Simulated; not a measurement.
# Choice of functional: HfC

```
Hf C
1.0
     0.00000    2.32500    2.32500
     2.32500    0.00000    2.32500
     2.32500    2.32500    0.00000
Hf C
1 1
Direct
  0.50000 0.50000 0.50000
  0.00000 0.00000 0.00000
```

Atoms are numbered in the order listed.

The conventional cell has a = 4.650 Å, b = 4.650 Å, c = 4.650 Å, α = 90.00°, β = 90.00°, γ = 90.00°. Hf (atom 1) is surrounded by 6 C at 2.33 Å. C (atom 2) is surrounded by 6 Hf at 2.33 Å.

The cell is COD entry 1539502, as deposited and not checked against the literature; nothing was relaxed.

Spin–orbit coupling is left out, though it moves levels of the heavy atoms by tenths of an eV or more.

One fixed cell is solved with several functionals by full-potential LAPW, scalar-relativistically. A positive pressure means that the functional wants a larger cell.

Settings: a Γ-centred 12×12×12 k mesh, Fermi–Dirac smearing of 0.05 eV, basis error target 0.25 meV/atom, no spin polarisation.

(1) One of the runs gave P (GPa) = -1.42, lowest level at Γ above −25 eV, from the valence-band top or, without a gap, the Fermi level (eV) = -13.11. Which setting was it?
A. LDA
B. r²SCAN
C. PBE
D. PBEsol

Answers

(1) B. The full set:
```json
{"setting": "PBE", "P (GPa)": "0.28", "lowest level at Γ above −25 eV, from the valence-band top or, without a gap, the Fermi level (eV)": "-12.36"}
{"setting": "LDA", "P (GPa)": "-11.78", "lowest level at Γ above −25 eV, from the valence-band top or, without a gap, the Fermi level (eV)": "-12.22"}
{"setting": "PBEsol", "P (GPa)": "-6.47", "lowest level at Γ above −25 eV, from the valence-band top or, without a gap, the Fermi level (eV)": "-12.33"}
{"setting": "r²SCAN", "P (GPa)": "-1.42", "lowest level at Γ above −25 eV, from the valence-band top or, without a gap, the Fermi level (eV)": "-13.11"}
```

Time and hardware: 4 timed runs behind this (inputs of 2 atoms) took 23 to 44 s of wall time each, on one thread (processor not recorded). The program was a development build.
